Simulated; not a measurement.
## HfB (Fm-3m), one atom moved over a plane

Computed with DFT PBE, scalar-relativistic, plane waves, PAW. Settings: plane waves to 420 eV, k-mesh 18×18×18 (Γ-centred), Gaussian smearing 0.15 eV. Spin–orbit coupling is left out, which can shift energies with elements as heavy as these. No spin polarisation. Energies are free energies at this smearing, counted from the undisturbed cell; pressure is positive in compression.

Zero of the scan (as given, not relaxed at this level; it stands at 29.8 GPa, and it needn't be the usual structure):

```yaml
crystal:
  lattice:
    - [0.00000, 2.31000, 2.31000]
    - [2.31000, 0.00000, 2.31000]
    - [2.31000, 2.31000, 0.00000]
  atoms:
    - { symbol: Hf, position: [0.50000, 0.50000, 0.50000] }
    - { symbol: B, position: [0.00000, 0.00000, 0.00000] }
```

Atom 1 (Hf) is moved by p along (0.707, 0.707, 0.000) and q along (0.000, 0.000, 1.000) (Å), all else fixed. Points are written (p, q). At 30 GPa the given cell is far from its own equilibrium, so these figures belong to a strongly strained crystal.

Energy above the undisturbed cell in eV/cell (a dash: not computed):

```csv
p \ q,-0.200,-0.100,0.000,0.100,0.200
-0.200,0.47,0.29,0.23,0.29,0.47
-0.100,0.30,0.11,0.06,0.11,0.30
0.000,0.25,0.06,0.00,0.06,0.25
0.100,0.30,0.11,0.06,0.11,0.30
0.200,0.47,0.29,0.23,0.29,0.47
```

Pressure in GPa:

| p \ q | -0.200 | -0.100 | 0.000 | 0.100 | 0.200 |
| --- | --- | --- | --- | --- | --- |
| -0.200 | 35.4 | 33.3 | 32.6 | 33.3 | 35.4 |
| -0.100 | 33.4 | 31.2 | 30.5 | 31.2 | 33.4 |
| 0.000 | 32.7 | 30.5 | 29.8 | 30.5 | 32.7 |
| 0.100 | 33.4 | 31.2 | 30.5 | 31.2 | 33.4 |
| 0.200 | 35.4 | 33.3 | 32.6 | 33.3 | 35.4 |

Timing: 9 of the runs behind this (PBE single point; inputs of 2 atoms) needed 5.1 to 98 s of wall time each (median 40 s), on one thread of Arm Neoverse V2. Launch command: `dft run input.yaml --threads 1 --pin off --max-ram 2560MiB --backend cpu --events-out ev --progress --plain --runs-dir out`. The hosts were shared, and the program was a development build.
